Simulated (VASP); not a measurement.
# FeNi (Tetrataenite) (P4/mmm) in VASP: further runs

The runs below take FeNi (Tetrataenite) through single point, with PBE.

Program: VASP 6.6.1. These are calculated values, not measurements. Logs are shortened: lines on timing, memory, paths and dates and some standing lists are left out, and cuts for length are marked.

## Step 1: Starting point

It takes space group P4/mmm (No. 123, tetragonal). Conventional cell: a = 2.533 Å, b = 2.533 Å, c = 3.582 Å, α = 90.00°, β = 90.00°, γ = 90.00°. Ni (site symmetry 4/mmm) is surrounded by 8 Fe at 2.53 Å and 4 Ni at 2.53 Å. Around Fe (site symmetry 4/mmm) lie 8 Ni at 2.53 Å and 4 Fe at 2.53 Å.

## Step 2: Single point, PBE, collinear spin, ferromagnetic start

INCAR reads:

```
SYSTEM = FeNi
PREC = Accurate
ENCUT = 460
EDIFF = 0.001
ISMEAR = 0
SIGMA = 0.15
LREAL = .False.
LASPH = .True.
NELM = 100
ALGO = Normal
ISIF = 2
LWAVE = .False.
LCHARG = .False.
ISPIN = 2
MAGMOM = 1 3
LORBIT = 11
LMAXMIX = 4
GGA = PE
NBANDS = 20
ADDGRID = .False.
```

KPOINTS reads:

```
Automatic mesh
0
Gamma
  8 8 6
  0 0 0
```

POSCAR reads:

```
FeNi
1.0
    2.5330000000      0.0000000000      0.0000000000
    0.0000000000      2.5330000000      0.0000000000
    0.0000000000      0.0000000000      3.5820000000
Ni Fe
1 1
Direct
    0.5000000000      0.5000000000      0.5000000000
    0.0000000000      0.0000000000      0.0000000000
```

Potentials or basis: VASP PAW PBE potentials, release 64 (Ni, Fe).

Run with:

```
cat potpaw_PBE.64/Ni/POTCAR potpaw_PBE.64/Fe/POTCAR > POTCAR
mpirun -np 1 vasp_std > vasp.out
```

OUTCAR:

```text
SYSTEM = FeNi
   PREC = Accurate
   ENCUT = 460
   EDIFF = 0.001
   ISMEAR = 0
   LREAL = .False.
   LASPH = .True.
   NELM = 100
   ISIF = 2
   ISPIN = 2
   LORBIT = 11
   GGA = PE

 Found     60 irreducible k-points:

 Following reciprocal coordinates:
            Coordinates               Weight
  0.000000  0.000000  0.000000      1.000000
  0.125000  0.000000  0.000000      4.000000
  0.250000  0.000000  0.000000      4.000000
  0.375000  0.000000  0.000000      4.000000
  0.500000  0.000000  0.000000      2.000000
  0.125000  0.125000  0.000000      4.000000
   k-points           NKPTS =     60   k-points in BZ     NKDIM =     60   number of bands    NBANDS=     20
   number of dos      NEDOS =    301   number of ions     NIONS =      2
   total plane-waves  NPLWV =   9072
   dimension x,y,z NGX =    18 NGY =   18 NGZ =   28
   dimension x,y,z NGXF=    36 NGYF=   36 NGZF=   56
   ions per type =               1   1
   NGX,Y,Z   is equivalent  to a cutoff of  11.81, 11.81, 13.00 a.u.
   NGXF,Y,Z  is equivalent  to a cutoff of  23.63, 23.63, 25.99 a.u.
 SYSTEM =  FeNi
   PREC   = accura    normal or accurate (medium, high low for compatibility)
   ISTART =      0    job   : 0-new  1-cont  2-samecut
   ICHARG =      2    charge: 1-file 2-atom 10-const
   ISPIN  =      2    spin polarized calculation?
   LNONCOLLINEAR =      F non collinear calculations
   LSORBIT =      F    spin-orbit coupling
   LASPH  =      T    aspherical Exc in radial PAW
   ENCUT  =  460.0 eV  33.81 Ry    5.81 a.u.   4.43  4.43  6.26*2*pi/ulx,y,z
   NELM   =    100;   NELMIN=  2; NELMDL= -5     # of ELM steps
   EDIFF  = 0.1E-02   stopping-criterion for ELM
   LREAL  =      F    real-space projection
   EDIFFG = 0.1E-01   stopping-criterion for IOM
   NSW    =      0    number of steps for IOM
   IBRION =     -1    ionic relax: 0-MD 1-quasi-New 2-CG
[... 8 lines left out ...]
   EMIN   =  10.00;   EMAX   =-10.00  energy-range for DOS
   EFERMI =   0.00;   METHOD = LEGACY
   ISMEAR =     0;   SIGMA  =   0.15  broadening in eV -4-tet -1-fermi 0-gaus
   EFERMI_NEDOS =   21; number of points for ismear=-14 and -15
   IALGO  =     38    algorithm
[... 12 lines left out ...]
   LRPA    =     F    only Hartree local field effects (RPA)
 spin polarized calculation
 Gauss-broadening in eV      SIGMA  =   0.15
  energy-cutoff  :      460.00
  volume of cell :       22.98
 maximum number of plane-waves:       537
 NGX is ok and might be reduce to    18
   NGX =  9   NGY =  9   NGZ = 13

 number of electron      17.9999995 magnetization       3.3573137

 Free energy of the ion-electron system (eV)
  ---------------------------------------------------
  ext. energy  EPLUGINS =         0.00000000
  ---------------------------------------------------
  free energy    TOTEN  =       -13.85440434 eV

  energy without entropy =      -13.84062823  energy(sigma->0) =      -13.84751629

 E-fermi :   7.3027     XC(G=0): -12.9870

 val. band max:        7.2698396757   @ k =   0.3750   0.3750   0.0000
 cond. band min:       7.3449953961   @ k =   0.2500   0.2500   0.1667
 fundamental gap:      0.0751557204
 Fermi energy:         7.3026627761

 spin component 1

 k-point     1 :       0.0000    0.0000    0.0000
  band No.  band energies     occupation
      1      -1.3625      1.00000
      2       2.3586      1.00000
      3       3.0047      1.00000
      4       4.7927      1.00000
      5       4.7927      1.00000
      6       4.8315      1.00000
[... 12 lines left out ...]
     19      33.8668      0.00000
     20      33.9156      0.00000

 k-point     2 :       0.1250    0.0000    0.0000
  band No.  band energies     occupation
      1      -0.9680      1.00000
      2       2.5611      1.00000
      3       3.1487      1.00000
      4       4.6713      1.00000
      5       4.8783      1.00000
      6       4.9323      1.00000
[... 12 lines left out ...]
     19      32.4606      0.00000
     20      32.6387      0.00000

 k-point     3 :       0.2500    0.0000    0.0000
  band No.  band energies     occupation
      1       0.1481      1.00000
      2       3.0586      1.00000
      3       3.5037      1.00000
      4       4.3734      1.00000
      5       5.0234      1.00000
      6       5.1194      1.00000
[... 12 lines left out ...]
     19      33.4553      0.00000
     20      34.7617      0.00000

 k-point     4 :       0.3750    0.0000    0.0000
  band No.  band energies     occupation
      1       1.7310      1.00000
      2       3.6000      1.00000
      3       3.7721      1.00000
      4       4.0538      1.00000
      5       4.5918      1.00000
      6       4.8090      1.00000
[... 12 lines left out ...]
     19      32.1926      0.00000
     20      33.0981      0.00000

 k-point     5 :       0.5000    0.0000    0.0000
  band No.  band energies     occupation
      1       3.1010      1.00000
      2       3.2128      1.00000
      3       3.9108      1.00000
      4       4.1115      1.00000
      5       4.3996      1.00000
      6       4.5074      1.00000
[... 12 lines left out ...]
     19      29.9185      0.00000
     20      30.3918      0.00000

 k-point     6 :       0.1250    0.1250    0.0000
  band No.  band energies     occupation
      1      -0.5833      1.00000
      2       2.7420      1.00000
      3       3.3030      1.00000
      4       4.5053      1.00000
      5       5.0013      1.00000
      6       5.0617      1.00000
[... 12 lines left out ...]
     19      30.3044      0.00000
     20      31.2192      0.00000

 [... further k-points ...]

 spin component 2

 k-point     1 :       0.0000    0.0000    0.0000
  band No.  band energies     occupation
      1      -1.2621      1.00000
      2       3.5362      1.00000
      3       4.2250      1.00000
      4       6.0691      1.00000
      5       6.0691      1.00000
      6       6.5084      1.00000
[... 12 lines left out ...]
     19      34.1544      0.00000
     20      34.1656      0.00000

 k-point     2 :       0.1250    0.0000    0.0000
  band No.  band energies     occupation
      1      -0.8661      1.00000
      2       3.7551      1.00000
      3       4.3520      1.00000
      4       5.8991      1.00000
      5       6.1410      1.00000
      6       6.6244      1.00000
[... 12 lines left out ...]
     19      32.8675      0.00000
     20      32.8998      0.00000

 k-point     3 :       0.2500    0.0000    0.0000
  band No.  band energies     occupation
      1       0.2657      1.00000
      2       4.3038      1.00000
      3       4.6280      1.00000
      4       5.4988      1.00000
      5       6.3286      1.00000
      6       6.5527      1.00000
[... 12 lines left out ...]
     19      33.5102      0.00000
     20      34.8168      0.00000

 k-point     4 :       0.3750    0.0000    0.0000
  band No.  band energies     occupation
      1       1.9334      1.00000
      2       4.6265      1.00000
      3       4.9435      1.00000
      4       5.1193      1.00000
      5       6.2027      1.00000
      6       6.3074      1.00000
[... 12 lines left out ...]
     19      32.2615      0.00000
     20      33.4894      0.00000

 k-point     5 :       0.5000    0.0000    0.0000
  band No.  band energies     occupation
      1       3.4816      1.00000
      2       3.8685      1.00000
      3       4.9697      1.00000
      4       5.2772      1.00000
      5       5.9911      1.00000
      6       6.2088      1.00000
[... 12 lines left out ...]
     19      30.2974      0.00000
     20      30.5560      0.00000

 k-point     6 :       0.1250    0.1250    0.0000
  band No.  band energies     occupation
      1      -0.4785      1.00000
      2       3.9450      1.00000
      3       4.4959      1.00000
      4       5.7848      1.00000
      5       6.0550      1.00000
      6       6.6746      1.00000
[... 12 lines left out ...]
     19      30.7484      0.00000
     20      31.2490      0.00000

 [... further k-points ...]
[... 5 lines left out ...]
  --------------------------------------------------------------------------------------
  -------------------------------------------------------------------------------------
  Total       -0.6101689     -0.6101689     -0.5756797      0.0000000      0.0000000      0.0000000
  in kB      -42.5367859    -42.5367859    -40.1324398      0.0000000      0.0000000      0.0000000
  external PRESSURE =     -41.7353372 kB  Pullay stress =       0.0000000 kB

 VOLUME and BASIS-vectors are now :
 -----------------------------------------------------------------------------
  energy-cutoff  :      460.00
  volume of cell :       22.98
      direct lattice vectors                 reciprocal lattice vectors
     2.533000000  0.000000000  0.000000000     0.394788788  0.000000000  0.000000000
     0.000000000  2.533000000  0.000000000     0.000000000  0.394788788  0.000000000
     0.000000000  0.000000000  3.582000000     0.000000000  0.000000000  0.279173646

 POSITION                                       TOTAL-FORCE (eV/Angst)
 -----------------------------------------------------------------------------------
      1.26650      1.26650      1.79100         0.000000      0.000000      0.000000
      0.00000      0.00000      0.00000         0.000000      0.000000      0.000000
 -----------------------------------------------------------------------------------
    total drift:                                0.000000     -0.000000     -0.000000

  FREE ENERGIE OF THE ION-ELECTRON SYSTEM (eV)
  ---------------------------------------------------
  free  energy   TOTEN  =       -13.8544043412 eV

  energy  without entropy=      -13.8406282298  energy(sigma->0) =      -13.84751629

 total charge

# of ion       s       p       d       tot
------------------------------------------
    1        0.508   0.514   8.299   9.320
    2        0.467   0.490   6.170   7.127
--------------------------------------------------
tot          0.975   1.004  14.469  16.447

 magnetization (x)

# of ion       s       p       d       tot
------------------------------------------
    1       -0.027  -0.060   0.745   0.658
    2        0.003  -0.017   2.719   2.705
--------------------------------------------------
tot         -0.025  -0.077   3.465   3.363
```

Run time: 16 s. Hardware: 1 thread of Intel Xeon 6975P-C (Granite Rapids), shared host; peak memory 0.16 GiB.

These settings aren't checked as converged: the numbers below hold their error.

What came out:

```yaml
Free_energy: -13.8544 eV
Pressure: -4.2 GPa
Band_gap_on_the_k_mesh: none (metal or under the smearing width)
Net_moment: 3.36 μB per cell
Site_moments: Ni +0.66; Fe +2.71 μB
Valence_electrons_inside_the_program's_atomic_spheres: Ni 9.32; Fe 7.13
```

## Step 3: Single point, PBE, collinear spin, ferromagnetic start

INCAR is that of step 2.

KPOINTS is that of step 2.

POSCAR reads:

```
FeNi
1.0
    2.5330000000      0.0000000000      0.0000000000
    0.0000000000      2.5330000000      0.0000000000
    0.0000000000      0.0000000000      3.5820000000
Ni Fe
1 1
Direct
    0.5339710000      0.5117440000      0.5320560000
   -0.0338950000     -0.0032900000      0.0206200000
```

Potentials or basis: VASP PAW PBE potentials, release 64 (Ni, Fe).

Run with:

```
cat potpaw_PBE.64/Ni/POTCAR potpaw_PBE.64/Fe/POTCAR > POTCAR
mpirun -np 1 vasp_std > vasp.out
```

It took 45 s on 1 thread of Intel Xeon 6975P-C (Granite Rapids), shared host; peak memory 0.23 GiB.

These settings aren't checked as converged: the numbers below hold their error.

Results:

```
Free energy                                           : -13.7818 eV
Pressure                                              : -2.4 GPa
Largest force                                         : 0.817 eV/Å
Band gap on the k mesh                                : none (metal or under the smearing width)
Net moment                                            : 3.35 μB per cell
Site moments                                          : Ni +0.66; Fe +2.69 μB
Valence electrons inside the program's atomic spheres : Ni 9.33; Fe 7.14
```

(Part 1 of 2 ends here.)
